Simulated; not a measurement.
## Sr2HfO4: start and end of a relaxation

The guess for Sr2HfO4 was made by a generator: random cell by space group and Wyckoff sites (Cmmm, No. 65). Lengths were set from tabulated atomic sizes, so they are only a guess.

start.cif

```cif
data_structure
_symmetry_space_group_name_H-M 'Cmmm'
_symmetry_Int_Tables_number 65
_cell_length_a 6.9901
_cell_length_b 7.5416
_cell_length_c 4.2272
_cell_angle_alpha 90.000
_cell_angle_beta 90.000
_cell_angle_gamma 90.000
_cell_volume 222.84
loop_
_atom_site_label
_atom_site_type_symbol
_atom_site_symmetry_multiplicity
_atom_site_Wyckoff_symbol
_atom_site_fract_x
_atom_site_fract_y
_atom_site_fract_z
_atom_site_occupancy
Sr1 Sr 4 i 0.50000 0.30520 0.00000 1
Hf1 Hf 2 b 0.50000 0.00000 0.00000 1
O1 O 8 m 0.25000 0.25000 0.21366 1
```

Method: DFT PBE, scalar-relativistic, plane waves, PAW. Cutoff 420 eV, Gaussian smearing, Γ-centred meshes. Cell and atoms relax first on a coarse mesh and then on a finer one. In between, the cell is made exact in the group found at 0.06 Å. In metals the finer mesh still leaves noise of several meV/atom or more. The steps can't lower the symmetry of their start. No spin polarisation.

end.cif

```cif
data_structure
_symmetry_space_group_name_H-M 'Cmmm'
_symmetry_Int_Tables_number 65
_cell_length_a 6.9202
_cell_length_b 11.5860
_cell_length_c 4.0566
_cell_angle_alpha 90.000
_cell_angle_beta 90.000
_cell_angle_gamma 90.000
_cell_volume 325.25
loop_
_atom_site_label
_atom_site_type_symbol
_atom_site_symmetry_multiplicity
_atom_site_Wyckoff_symbol
_atom_site_fract_x
_atom_site_fract_y
_atom_site_fract_z
_atom_site_occupancy
Sr1 Sr 4 i 0.50000 0.33615 0.00000 1
Hf1 Hf 2 b 0.50000 0.00000 0.00000 1
O1 O 8 m 0.25000 0.25000 0.32300 1
```

The symmetry stays Cmmm (No. 65). The volume per atom grows by 46.0 %, from 15.9 to 23.2 Å³. The shortest distance goes from 1.81 Å (O–O) to 1.44 Å (O–O). The energy falls by about 1.6 eV/atom (the start's value is from the coarse mesh).

For Sr2HfO4, the volume per atom is 23.23 Å³. The density is 4.27 g/cm³. The formation energy is −0.47 eV/atom and the gap on the 6×6×10 mesh of the 7-atom cell is 0 eV (a metal).

Formation energies are uncorrected and refer to the elements' standard structures at the same level (O₂ as a molecule).

The last run used Gaussian smearing of 0.10 eV. Spin–orbit coupling, which can matter for Hf, is left out. The cell is a metal run without spin; a magnetic state may lie lower. Symmetry constrained the relaxation, so the result can be a saddle point. In all, the 3 runs took 11 min on 1 thread of Arm Neoverse V1 (shared host). Another cell of Sr2HfO4 relaxed alike, in I4/mmm (a Materials Project cell), lies 2.67 eV/atom lower, so this cell isn't the stable form at this level.
